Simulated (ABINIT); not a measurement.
## BeSe in ABINIT: the effect of functional

Crystal: BeSe.

```
CELL_PARAMETERS angstrom
0.00000 2.53500 2.53500
2.53500 0.00000 2.53500
2.53500 2.53500 0.00000
ATOMIC_POSITIONS crystal
Se 0.75000 0.75000 0.75000
Be 0.00000 0.00000 0.00000
```

Alike in all runs:

* Program: ABINIT 10.8.3 (patched build)
* Task: single point
* Potentials or basis: JTH PAW PBE v2.0
* Cutoff: 626 eV
* k mesh: 9 × 9 × 9
* Occupations: fermi-dirac, width 0.05 eV
* Spin: no spin polarisation

```csv
functional,gap on the mesh (eV),pressure (GPa)
LDA,2.45,0.7
PBEsol,2.46,2.9
RPBE,2.71,7.4
BLYP,2.88,8.5
AM05,?,?
revPBE,2.68,7.0
PW91,2.63,5.2
WC,2.46,3.1
```

Q: What does the run with functional AM05 give?

A: gap on the mesh 2.53 eV; pressure 3.2 GPa.

Caveats: the PAW data sets were made with another functional, which shifts forces and pressure a little; an odd mesh through Γ misses points on the zone boundary, where band edges often lie.

Runs at the PBE level aren't shown here.

Cost: 7 timed runs behind this (inputs of 2 atoms) took 11 to 17 s of wall time each (median 13 s), on one thread of Arm Neoverse V1. Of these: LDA single point, 11 s; PBEsol single point, 17 s. Launch command: `abinit run.abi > log 2>&1`. Each time covers all that its run computed. The hosts were shared with other jobs.
